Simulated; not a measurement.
**Debugging a calculation of Ti₂Co**

The input below was meant for crystalline Ti₂Co, with r2SCAN, plane waves and PAW.

```yaml
crystal:
  lattice:
    - [0.0, 3.365, 3.365]
    - [3.365, 0.0, 3.365]
    - [3.365, 3.365, 0.0]
  atoms:
    - { symbol: Ti, position: [0.125, 0.125, 0.125], spin: 0.19 }
    - { symbol: Ti, position: [0.625, 0.125, 0.125], spin: 0.19 }
    - { symbol: Ti, position: [0.125, 0.125, 0.625], spin: 0.19 }
    - { symbol: Ti, position: [0.125, 0.625, 0.125], spin: 0.19 }
    - { symbol: Co, position: [0.5, 0.5, 0.5], spin: 1.58 }
    - { symbol: Co, position: [0.75, 0.75, 0.75], spin: 1.58 }
basis:
  ecutwfc: 500
kpoints:
  mp_grid: { grid: [10, 10, 10] }
hamiltonian:
  xc: r2scan
scf:
  occupations: { method: fermi_dirac, width: 0.3 }
output:
  forces: true
  stress: true
  eigenvalues: true
  populations: true
magnetization:
  spin_polarized: true
```

Command:

```bash
dft run input.yaml --threads 1 --pin off --max-ram 2560MiB --backend cpu --events-out ev --progress --plain --runs-dir out
```

The program printed (HF is the Harris–Foulkes energy, dr2 the density residual in eV):

```text
Symmetry: 48 space group operations
Space group: Fd-3m (ITA 227), of the structure as read, at distance tolerance 4.2e-5 Å
k-points: 47 of 1000
PAW frozen core: Ti, regenerated for the run's functional (the file was generated under x = pbe(κ = 0.804, μ = 0.2195), c = pbe(β = 0.0667))
PAW frozen core: Co, regenerated for the run's functional (the file was generated under x = pbe(κ = 0.804, μ = 0.2195), c = pbe(β = 0.0667))
Initial density: superposition of atomic densities
Starting moments: Σ|m| = 3.92 μB on 6 of 6 sites
SCF iter   1: HF=-20272.781115 eV  Δρ=5.03e-2 (↑4.49e-2 ↓5.03e-2) dr2=5.33e0  dr2_τ=7.32e-2  dr2_m=7.25e-2  M=3.036 μB ∫|m|=3.549 μB
spin=Collinear: Kerker preconditioning applied to the charge; magnetization (m = ρ↑ − ρ↓) channel mixes plain (no charge-response kernel on spin).
SCF iter   2: HF=-20273.906677 eV  Δρ=1.98e-2 (↑1.76e-2 ↓1.98e-2) dr2=1.05e0  dr2_τ=2.22e-2  dr2_m=1.90e-2  M=2.927 μB ∫|m|=3.786 μB  κ⁻¹=1.0e0(r=1)
SCF iter   3: HF=-20275.832838 eV  Δρ=1.22e-2 (↑1.17e-2 ↓1.22e-2) dr2=4.80e-1  dr2_τ=3.47e-3  dr2_m=2.02e-4  M=2.876 μB ∫|m|=3.888 μB  κ⁻¹=4.3e-2(r=2)
SCF iter   4: HF=-20277.184285 eV  Δρ=8.85e-3 (↑7.35e-3 ↓8.85e-3) dr2=2.37e-1  dr2_τ=1.57e-3  dr2_m=8.86e-4  M=2.808 μB ∫|m|=3.885 μB  κ⁻¹=9.5e-3(r=3)
   ...
SCF iter  18: HF=-20277.651716 eV  Δρ=5.75e-6 (↑3.91e-6 ↓5.75e-6) dr2=8.12e-9  dr2_τ=9.71e-10  dr2_m=1.33e-8  M=2.050 μB ∫|m|=3.481 μB  κ⁻¹=2.6e-6(r=8)
SCF iter  19: HF=-20277.651716 eV  Δρ=2.75e-6 (↑2.30e-6 ↓2.75e-6) dr2=1.81e-9  dr2_τ=2.45e-10  dr2_m=3.58e-9  M=2.052 μB ∫|m|=3.480 μB  κ⁻¹=2.5e-6(r=8)
SCF iter  20: F=-20277.651716 eV  HF=-20277.651716 eV  Δρ=7.13e-6 (↑7.13e-6 ↓6.62e-6) dr2=4.70e-8  dr2_τ=1.47e-9  dr2_m=2.38e-8  M=2.053 μB ∫|m|=3.479 μB
SCF 1 converged in 20 iterations: F = -20277.651716 eV  dr2 = 4.70e-8
this state was not tested for a lower state beside it, because the mixer in use, unlike msr1, does not test its closes by its own steps (another_mixer; see scf.mixing.algorithm and scf.lower_state_search)
SCF converged after 20 iterations
Magnetization: 2.0531 μB (42.0266 up, 39.9734 down)
Absolute magnetization: 3.4946 μB (∫|ρ↑−ρ↓|, with the PAW one-centre terms)
Per-site moments (μB) at R_I (Å): [(-0.0446, 0.9815), (-0.0446, 0.9815), (-0.0446, 0.9815), (-0.0446, 0.9815), (1.3427, 1.1509), (1.3427, 1.1509)]
Free energy (F): -20277.651716 eV
E sigma→0 (E₀):  -20276.653166 eV
Entropy (-TS):   -1.997101 eV (-332.850 meV/atom)
Fermi energy:    17.458037 eV
--- Forces (eV/Å), atoms counted from 1 ---
  atom   1  Ti     0.00000000    -0.00000000     0.00000000
  atom   2  Ti     0.00000000    -0.00000000    -0.00000000
  atom   3  Ti     0.00000000    -0.00000000    -0.00000000
  atom   4  Ti     0.00000000    -0.00000000     0.00000000
  atom   5  Co    -0.00000000     0.00000000    -0.00000000
  atom   6  Co    -0.00000000     0.00000000     0.00000000
--- Stress (GPa, compression-positive) ---
       25.007000      -0.000000      -0.000000
        0.000000      25.007000       0.000000
       -0.000000      -0.000000      25.007000
  P = ⅓ Tr σ = 25.0070 GPa (250.070 kbar)
```

**Question.** What is the cause?
A. A smearing that washes the moments out
B. A key that the program doesn't know
C. An SCF threshold too tight for the iterations allowed
D. A relaxation cut at too few steps
E. No spin polarisation on a magnet

**Answer.** A. A wide smearing acts like a high electronic temperature and shrinks the moments. The cure is a narrower smearing.

The change to the input (which also takes the starting moments of the reference run):

```diff
 crystal:
   atoms:
-    - { symbol: Ti, position: [0.125, 0.125, 0.125], spin: 0.19 }
-    - { symbol: Ti, position: [0.625, 0.125, 0.125], spin: 0.19 }
-    - { symbol: Ti, position: [0.125, 0.125, 0.625], spin: 0.19 }
-    - { symbol: Ti, position: [0.125, 0.625, 0.125], spin: 0.19 }
-    - { symbol: Co, position: [0.5, 0.5, 0.5], spin: 1.58 }
-    - { symbol: Co, position: [0.75, 0.75, 0.75], spin: 1.58 }
+    - { symbol: Ti, position: [0.125, 0.125, 0.125], spin: 0.27 }
+    - { symbol: Ti, position: [0.625, 0.125, 0.125], spin: 0.27 }
+    - { symbol: Ti, position: [0.125, 0.125, 0.625], spin: 0.27 }
+    - { symbol: Ti, position: [0.125, 0.625, 0.125], spin: 0.27 }
+    - { symbol: Co, position: [0.5, 0.5, 0.5], spin: 1.55 }
+    - { symbol: Co, position: [0.75, 0.75, 0.75], spin: 1.55 }
 scf:
-  occupations: { method: fermi_dirac, width: 0.3 }
+  occupations: { method: gaussian, width: 0.1 }
```

With the mended input the run converges and gives no gap, a pressure of 23.96 GPa. The faulty run's energy lay 3.30 meV per atom higher. The faulty run also carried warnings: stability check not made.

The mended run took 79 s on 1 thread of AMD EPYC 7R43 64-Core Processor (Zen 3), with other jobs on the host, peak memory 0.87 GiB.